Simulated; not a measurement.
## Does relaxation matter for the field gradients of Na2Nb4O11?

Start: a COD entry.

```cif
data_Na2Nb4O11
_symmetry_space_group_name_H-M 'C2/c'
_symmetry_Int_Tables_number 15
_cell_length_a 10.8400
_cell_length_b 6.1620
_cell_length_c 12.7450
_cell_angle_alpha 90.000
_cell_angle_beta 106.370
_cell_angle_gamma 90.000
loop_
_atom_site_label
_atom_site_type_symbol
_atom_site_symmetry_multiplicity
_atom_site_Wyckoff_symbol
_atom_site_fract_x
_atom_site_fract_y
_atom_site_fract_z
Na Na 8 f 0.5820 0.7530 0.4960
Nb5 Nb 8 f 0.6825 0.0658 0.7199
Nb9 Nb 4 c 0.2500 0.2500 0.0000
Nb11 Nb 4 e 0.5000 0.6140 0.7500
O13 O 8 f 0.6570 0.1010 0.5900
O17 O 4 e 0.5000 0.0050 0.7500
O19 O 8 f 0.6590 0.7540 0.7180
O23 O 8 f 0.5810 0.6350 0.9100
O27 O 8 f 0.1250 0.8800 0.7510
O31 O 8 f 0.7330 0.0120 0.9070
```

One atom of each set is listed; the run and its k-mesh use a cell of 34 atoms with edges of 6.23, 6.23, 12.74 Å.

The numbers come from a DFT calculation (PBE, plane waves and PAW, scalar-relativistic, 420 eV cutoff, Γ-centred 4×4×2 k-points, Fermi–Dirac smearing 0.02 eV).

The largest force at the start is 15 eV/Å. Relaxing the ions at fixed cell moves them by 0.388 Å at most (atom 6, Nb) and 0.140 Å rms.

| site | moved (Å) | first shell before | first shell after | V_zz before (10²¹ V/m²) | η before |
| --- | --- | --- | --- | --- | --- |
| Na | 0.063 | 7 O at 2.48–2.71 Å | 7 O at 2.46–2.73 Å | -0.53 | 0.85 |
| Nb5 | 0.388 | 5 O at 1.61–2.15 Å; also 2 O at 2.32 Å | 6 O at 1.96–2.03 Å | 17.08 | 0.41 |
| Nb9 | 0.000 | 6 O at 1.96–2.00 Å | 6 O at 1.99 Å | -12.65 | 0.71 |
| Nb11 | 0.037 | 7 O at 1.98–2.41 Å | 7 O at 1.97–2.31 Å | 7.80 | 0.49 |
| O13 | 0.042 | 2 Nb at 1.61–1.96 Å, angle 134° | 2 Nb at 1.97–1.99 Å, angle 134°; also 1 Na at 2.46 Å | -3.15 | 0.72 |
| O17 | 0.060 | 3 Nb at 2.15–2.41 Å | 3 Nb at 2.02–2.31 Å | 5.91 | 0.71 |
| O19 | 0.045 | 3 Nb at 1.94–2.07 Å | 3 Nb at 2.02–2.03 Å | -3.08 | 0.65 |
| O23 | 0.031 | 2 Nb at 1.98–2.00 Å, angle 133° | 2 Nb at 1.97–1.99 Å, angle 134°; also 1 Na at 2.48 Å | -1.44 | 0.53 |
| O27 | 0.068 | 3 Nb at 1.98–2.32 Å | 2 Nb at 1.96–2.02 Å, angle 159°; also 1 Nb at 2.47 Å | -3.87 | 0.43 |
| O31 | 0.021 | 2 Nb at 1.98–2.32 Å; also 2 Na at 2.52–2.67 Å | 2 Nb at 1.97–1.99 Å, angle 135°; also 1 Na at 2.46 Å | 3.15 | 0.43 |

**Question.** What are V_zz and η after the relaxation?

**Answer.** 

```tsv
site	V_zz after	η after	change of V_zz
Na	0.31	0.22	–
Nb5	13.31	0.22	-3.77
Nb9	1.98	0.31	–
Nb11	11.10	0.22	+3.30
O13	-1.67	0.57	–
O17	-2.28	0.94	–
O19	-1.76	0.40	+1.32
O23	-1.30	0.43	–
O27	2.65	0.51	–
O31	-1.34	0.60	–
```

The largest change of V_zz along a kept axis is on Nb5, from 17.08 to 13.31. The whole tensor moves most on Nb9, by 12.30 along its most changed direction. In per cent, |V_zz| changes by -22 to +42 on Nb, -43 on O (all sites that start above 0.5, bar those whose gradient vanishes or changes sign or whose main axis turns by over 40°). Where |V_zz| stays above 0.1 and the axes keep their order, η moves most on Nb11, from 0.49 to 0.22. On O19 V_xx and V_yy change places (or their axes turn by over 50°), so the two values of η hide a larger change. On Nb9, O17, O27, O31, O13, O23, Na the largest principal value lies along another axis in the second run, so the two V_zz can't be compared directly. Forces this large mark an entry whose positions are poorly determined or wrongly transcribed.

Without spin–orbit coupling (the program notes it for Nb) the gradients can shift by some per cent, and by up to a factor of two, as the program warns.
Before: The database positions are far from the calculated equilibrium, so these values describe the entry as written and may be far from the real compound's.
After: The database positions were far from equilibrium, so the relaxed structure may not be the compound's real one.

Of two timed runs behind this (inputs of 34 atoms), the shorter needed 3.2 min of wall time and the longer 15 min, on one thread of Arm Neoverse N1. Launch command: `dft run input.yaml --threads 1 --pin off --max-ram 3072MiB --backend cpu --events-out ev --progress --plain --runs-dir out`. The hosts were shared, so the times are rough. The program was a development build.
